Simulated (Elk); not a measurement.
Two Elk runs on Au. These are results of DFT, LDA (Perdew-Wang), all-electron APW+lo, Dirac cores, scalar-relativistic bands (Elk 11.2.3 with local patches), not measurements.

Command: `OMP_NUM_THREADS=1 elk` The run took about 14 s on 1 thread of a shared machine.

```
tasks
  0
  110
  115

xctype
  3

rgkmax
  6.5

gmaxvr
  16

lmaxapw
  8

lmaxo
  8

lmaxi
  4

nrmtscf
  1.5

nempty
  8

epspot
  1e-07

epsengy
  1e-05

maxscl
  60

swidth
  0.008

stype
  1

lradstp
  2

mixtype
  3

hmaxvr
  4

tforce
  .true.

sppath
  './'

avec
  0.00000000000 3.89619837039 3.89619837039
  3.89619837039 0.00000000000 3.89619837039
  3.89619837039 3.89619837039 0.00000000000

atoms
  1
  'Au.in'
  1
  0.000000000000 0.000000000000 0.000000000000   0.000 0.000 0.000

ngridk
  11 11 11
```

Muffin-tin radii in the species files: Au 2.51 bohr.

This run converged; total energy -19037.3638 Ha, charge error 0.0000 e; sphere charges Au 77.39 e; gap none; Au core levels 1s 80590.6, 2s 14207.8, 2p1/2 13626.9, 2p3/2 11792.9, 3s 3350.9, 3p1/2 3089.5, 3p3/2 2684.8, 3d3/2 2249.9, 3d5/2 2162.9, 4s 724.5, 4p1/2 613.1, 4p3/2 515.8, 4d3/2 333.3, 4d5/2 315.2, 5s 105.6 eV below the Fermi level; 18 SCF iterations.

A second input differs as follows:

```diff
@@ -35,5 +35,5 @@
 
 maxscl
-  60
+  50
 
 swidth
@@ -70,5 +70,5 @@
 
 ngridk
-  11 11 11
+  0 0 0
```

**Question.** What is wrong with it, and what happens?

**Answer.** The fault: zero mesh. The run refused before any iteration.
```
Error(readinput): invalid ngridk : 0 0 0
```
